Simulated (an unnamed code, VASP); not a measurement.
RuN: VASP beside the unnamed code

```
Ru N
1.0
     0.00000    2.16803    2.16803
     2.16803    0.00000    2.16803
     2.16803    2.16803    0.00000
Ru N
1 1
Direct
  0.00000 0.00000 0.00000
  0.75000 0.75000 0.75000
```

Change from the starting cell: strain -0.050 along x and y, -0.050 along z, atoms carried along.

Alike in both runs: task single point; functional PBEsol; k mesh 18 × 18 × 18; occupations gaussian, width 0.15 eV; no spin polarisation.

```csv
,VASP,unnamed code
version,VASP 6.6.1,unnamed code
potentials or method,"VASP PAW PBE potentials, release 64 (Ru_pv, N)","scalar-relativistic, plane waves, PAW"
plane-wave cutoff (eV),520,420
valence electrons in the cell,19,21
```

The unnamed code gave:

- gap on the k mesh at the Fermi level (eV): none
- pressure (GPa): 41.3

Q: Which values does VASP return?

A: gap on the k mesh at the Fermi level (eV): none; pressure (GPa): 41.6.

A gap of «none» marks a metal or a gap that the smearing closes. With one functional, cell and mesh, what is left measures potentials, basis and numerics. The two sets of potentials don't hold the same shells in valence.

Caveats: so large a pressure means that the cell lies far from this level's equilibrium, or that cutoff or potentials fall short (VASP); the potentials were made for another functional, which shifts forces and pressure (VASP).

Run times:

|  | VASP | unnamed code |
| --- | --- | --- |
| wall time | not given | 4.9 s |
| run on | 1 core | 1 thread |
| processor | Intel Xeon 6975P-C (Granite Rapids) | not recorded |
| launch command | `mpirun -np 1 vasp_std > vasp.out` | `dft run input.yaml --threads 1 --pin off --max-ram 1228MiB --backend cpu --events-out ev --progress --plain --runs-dir out` |

Each time is that of a single run on a host shared with other jobs, which can slow it. A time includes anything else that the run computed. The unnamed code was a development build. These times show the scale of the cost.
